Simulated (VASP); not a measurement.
Input of a VASP 6.6.1 run:

POSCAR

```
ZrRu
1.0
    3.2530000000      0.0000000000      0.0000000000
    0.0000000000      3.2530000000      0.0000000000
    0.0000000000      0.0000000000      3.2530000000
Ru Zr
1 1
Direct
    0.0000000000      0.0000000000      0.0000000000
    0.5000000000      0.5000000000      0.5000000000
```

File INCAR.step1:

```
  ALGO = Normal
  EDIFF = 1E-5
  ENCUT = 520
  GGA = PE
  ISIF = 2
  ISMEAR = 1
  LASPH = T
  LCHARG = F
  LREAL = F
  LWAVE = T
  NELM = 100
  PREC = Accurate
  SIGMA = 0.2
```

INCAR.step2

```
  AEXX = 0.25
  ALGO = Normal
  EDIFF = 1E-6
  ENCUT = 520
  HFRCUT = -1
  ISIF = 2
  ISMEAR = 1
  ISTART = 1
  LASPH = T
  LCHARG = F
  LHFCALC = T
  LMIXTAU = T
  LORBIT = 11
  LREAL = F
  LWAVE = F
  METAGGA = SCAN
  NELM = 100
  PREC = Accurate
  PRECFOCK = Fast
  SIGMA = 0.2
```

KPOINTS

```
k-points
0
Gamma
  4 4 4
```

Potentials or basis: VASP PAW PBE potentials, release 54 (Ru_pv, Zr_sv).

Run with:

```sh
$ cat potpaw_PBE.54/Ru_pv/POTCAR potpaw_PBE.54/Zr_sv/POTCAR > POTCAR
$ cp INCAR.step1 INCAR
$ mpirun -np 1 vasp_std > vasp.out
$ cp INCAR.step2 INCAR
$ mpirun -np 1 vasp_std > vasp.out
```

Predict the pressure.

-1.4 GPa.

Estimate the band gap on the k mesh.

none (metal or under the smearing width).

Caveat: the k mesh is coarse (spacing up to 0.48 Å⁻¹), so the values aren't converged, least of all with exact exchange; the PAW data sets were made with another functional, which shifts forces and pressure a little.

Cost: the VASP run behind this (2 atoms in its input) took 2.6 min on one MPI rank of Intel Xeon 6975P-C (Granite Rapids). The host was shared with other jobs.
